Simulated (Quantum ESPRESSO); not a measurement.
Runs of Quantum ESPRESSO 7.5 on CSO. It takes space group R3m (No. 160, trigonal). Conventional cell: a = 6.588 Å, b = 6.588 Å, c = 6.071 Å, α = 90.00°, β = 90.00°, γ = 120.00°. S (site symmetry 3m) has 1 C at 1.56 Å as nearest neighbours. O (site symmetry 3m) has 1 C at 1.18 Å as nearest neighbours. C (site symmetry 3m) has 1 O at 1.18 Å as nearest neighbours. The cell comes from a database or a generator and needn't be the stable form of this composition.

| task | level | potentials or basis | cell | k mesh | cutoff (eV) | form of the LDA correlation | mesh quality | gap on the mesh (eV) | pressure (GPa) | V0 of scaled cells (Å³/atom) | B0 (GPa) | largest force (eV/Å) |
| --- | --- | --- | --- | --- | --- | --- | --- | --- | --- | --- | --- | --- |
| phonons | LDA | PseudoDojo 0.4.1 SR LDA standard | relaxed | 2 × 2 × 2, shifted | 1143 | PW92 | coarse | - | 0.0 | - | - | - |
| phonons | LDA | GBRV 1.5 LDA | relaxed | 4 × 4 × 4, shifted | 612 | PZ81 | not flagged | - | 0.0 | - | - | 0.01 |
| band structure | PBEsol | GBRV 1.5 PBEsol | as given | 7 × 7 × 7 | 612 | - | not flagged | 4.91 | -0.5 | - | - | 0.64 |
| phonons | PBEsol | GBRV 1.5 PBEsol | relaxed | 4 × 4 × 4, shifted | 612 | - | not flagged | - | 0.0 | - | - | - |
| equation of state | PBEsol | GBRV 1.5 PBEsol | as given | 7 × 7 × 7 | 612 | - | not flagged | - | - | 25.18 | (a) | - |
| band structure | LDA | GBRV 1.5 LDA | as given | 7 × 7 × 7 | 612 | PZ81 | not flagged | 4.79 | (b) | - | - | (c) |
| equation of state | LDA | GBRV 1.5 LDA | as given | 7 × 7 × 7 | 612 | PZ81 | not flagged | - | - | 24.53 | 69 | - |
| phonons | PBEsol | PseudoDojo 0.4.1 SR PBEsol standard | relaxed | 2 × 2 × 2, shifted | 1143 | - | coarse | - | 0.0 | - | - | - |

Alike in all rows: no spin polarisation; smearing fermi-dirac 0.05 eV.

**Question.** Fill in the values left out.

**Answer.** (a) 65; (b) -2.2; (c) 1.10.

Caveats: some runs use coarse meshes; the volume moved by over 15 % at a fixed basis, so the end points are rough (some runs); the cell was scaled at fixed shape and fractional positions, which overstates the stiffness of a crystal with free parameters, most of all of layers and chains (some runs); forces of over 1 eV/Å show positions far from the minimum, so gaps and moduli don't describe the material at rest (some runs).

A k mesh can miss the band edges.

Not every run made on this cell is shown here.

Wall-clock times: PBEsol band structure (3 atoms), 32 s on 2 MPI ranks; LDA band structure (3 atoms), 33 s on 2 MPI ranks; LDA equation of state (3 atoms), 1.8 min on 2 MPI ranks; PBEsol equation of state (3 atoms), 1.9 min on 2 MPI ranks; LDA phonon run (2 runs), 4.4 to 15 min each on one thread; PBEsol phonon run (2 runs), 5.6 to 18 min each on one thread. They ran on Arm Neoverse V2 or Intel Xeon at 2.5 GHz (Skylake/Cascade Lake). Each time covers all that its run computed. The hosts were shared, so the times are rough.
